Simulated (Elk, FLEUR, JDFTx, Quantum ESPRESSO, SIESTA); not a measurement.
## MgO: 5 runs at one level of theory

```
Mg O
1.0
     0.00000    2.09700    2.09700
     2.09700    0.00000    2.09700
     2.09700    2.09700    0.00000
Mg O
1 1
Direct
  0.00000 0.00000 0.00000
  0.50000 0.50000 0.50000
```

The cell is a database's computed one, not the measured one.

Alike in all runs: task equation of state; functional LDA; k mesh 11 × 11 × 11; occupations fermi-dirac, width 0.05 eV; no spin polarisation; no spin-orbit coupling. LDA stands for any of its common fits.

```csv
program and potentials,plane-wave cutoff (eV),notes,equilibrium volume (Å³/atom),bulk modulus (GPa)
"JDFTx, PseudoDojo-SR-LDA-0.4.1-standard with smoothed tails",1143,-,9.00,172.3
"FLEUR, all-electron, FLAPW",-,-,9.00,171.9
"Elk, all-electron APW+lo, large basis",-,-,9.01,172.2
"SIESTA, files PseudoDojo sr-lda-0.4.1-standard, DZP (energy shift 0.003 Ry; two zetas on semicore shells)",-,atomic basis,9.21,164.6
"Quantum ESPRESSO, PseudoDojo 0.4.1 SR LDA standard",1143,-,9.00,172.2
```

The equilibrium volume spans 9.00 (JDFTx, PseudoDojo-SR-LDA-0.4.1-standard with smoothed tails) to 9.21 Å³/atom (SIESTA, files PseudoDojo sr-lda-0.4.1-standard, DZP (energy shift 0.003 Ry; two zetas on semicore shells)), with all-electron results at 9.00 to 9.01. The bulk modulus spans 164.6 (SIESTA, files PseudoDojo sr-lda-0.4.1-standard, DZP (energy shift 0.003 Ry; two zetas on semicore shells)) to 172.3 GPa (JDFTx, PseudoDojo-SR-LDA-0.4.1-standard with smoothed tails), with all-electron results at 171.9 to 172.2. The bulk modulus of SIESTA, files PseudoDojo sr-lda-0.4.1-standard, DZP (energy shift 0.003 Ry; two zetas on semicore shells) lies far from the others; the cause wasn't traced. Rows in atomic bases carry the error of their basis and grid, which can be large.

Differences between rows come from potentials, basis sets and numerical settings, since the functional is the same but for its coding. Runs on potential files found faulty are left out.

Wall time of the runs with 2 atoms in the input, where recorded: LDA equation of state in Quantum ESPRESSO, 59 s on one thread of AMD EPYC 9R45 (Zen 5). The hosts were shared with other jobs. Quantum ESPRESSO was version 7.5.
